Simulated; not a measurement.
## Deforming MgRh

```
CELL_PARAMETERS angstrom
3.09920 0.00000 0.00000
0.00000 3.09920 0.00000
0.00000 0.00000 3.09920
ATOMIC_POSITIONS crystal
Mg 0.00000 0.00000 0.00000
Rh 0.50000 0.50000 0.50000
```

Atoms are numbered in the order listed.

The cell is COD entry 1539836, as deposited and not checked against the literature; nothing was relaxed.

Spin polarisation is left out, and whether a magnetic state lies lower isn't shown here.

Computed with DFT, PBE, all-electron LAPW, scalar-relativistic.

The runs use a Γ-centred 13×13×13 k mesh, Fermi–Dirac smearing of 0.05 eV, basis error target 0.5 meV/atom, no spin polarisation.

The unchanged cell is at 2.70 GPa.

In a metal, stresses and small energies carry noise from the k mesh.

x, y and z are the Cartesian axes of the cell as listed; fractional coordinates follow a strain, and an engineering shear is twice the off-diagonal strain component.

(1) One change gave: energy change +11 meV/atom; stress change (xx, yy, zz, yz, xz, xy) -1.81, -1.81, 4.38, 0.00, 0.00, 0.00 GPa, compression positive. Which change was it?
A. xy engineering shear strain of +1.5 %
B. atom 1 (Mg) moved by (0.0300, 0.0000, 0.0000) Å
C. z strained by -4 % at fixed volume

Answers

(1) C. For xy engineering shear strain of +1.5 %: energy change under 1 meV/atom; stress change (xx, yy, zz, yz, xz, xy) 0.02, 0.02, 0.04, 0.00, 0.00, -1.22 GPa, compression positive. For atom 1 (Mg) moved by (0.0300, 0.0000, 0.0000) Å: energy change +1 meV/atom; stress change (xx, yy, zz, yz, xz, xy) 0.01, 0.05, 0.05, 0.00, 0.00, 0.00 GPa, compression positive; change of the force on Mg1 (-0.173, 0.000, 0.000) eV/Å.

Time and hardware: 4 timed runs behind this (inputs of 2 atoms) took 19 to 45 s of wall time each, on one thread (processor not recorded). The program was a development build.
